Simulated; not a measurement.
Compressing MnB₂: a fit and a missing row

MnB₂, P6/mmm, a = 2.983 Å, c = 2.932 Å. The structure is a COD entry; whether it is the stable form wasn't checked. The program: PBE, PAW, 420 eV, Γ-centred 18×18×14 mesh on 3 atoms, Gaussian smearing 0.10 eV; collinear spin, largest moment 1.7 μB. Shape and atoms are relaxed at each volume; pressure is positive in compression.

```
V (Å³/atom) P (GPa)
      6.630    43.18
      6.856    29.81
      7.082        ?
      7.308     8.41
      7.534     0.00
      7.760    -7.05
      7.986   -12.96
      8.287   -19.37
```

**Question.** Take V0 = 7.534 Å³/atom, fit the third-order Birch–Murnaghan form to the other rows, and predict the missing pressure.

**Answer.** With the Eulerian strain f = ½[(V0/V)^(2/3) − 1] and y = P/[3f(1 + 2f)^(5/2)], the form is the line y = B0 + 1.5 B0 (B0′ − 4) f. Rows (f, y): 0.04448, 261.5; 0.03244, 261.8; 0.01026, 259.7; -0.00976, 252.9; -0.01905, 249.9; -0.03077, 245.9. Means f = 0.004600, y = 255.28; Σ(Δf)² = 0.004414, ΣΔfΔy = 0.9478; the slope is their ratio. y = 254.3 + 214.7 f GPa, so B0 = 254.3 GPa and B0′ = 4 + 2 × (214.7)/(3 × 254.3) = 4.56. At V = 7.082, f = 0.02105, y = 258.82 and P = 18.12 GPa. The run gave 18.31 GPa, so the fit is 0.19 GPa too low, within twice the rms miss on the fitted rows (0.18 GPa). Note that the largest moment runs from 1.47 to 1.98 μB along the series.

The largest moment runs from 1.47 to 1.98 μB along the series, so B0 and B0′ hold the change of the moment too.

Only parallel moments were tried here.

Wall time of the runs with 3 atoms in the input, where recorded: PBE cell relaxation, 34 s on one thread of Intel Xeon 6975P-C (Granite Rapids); PBE fixed-volume relaxation (7 runs), 47 to 60 s each on one thread of Arm Neoverse V2. Launch command: `dft run input.yaml --threads 1 --pin off --max-ram 2560MiB --backend cpu --events-out ev --progress --plain --runs-dir out`. Each time covers all that its run computed. The hosts were shared with other jobs. The program was a development build.
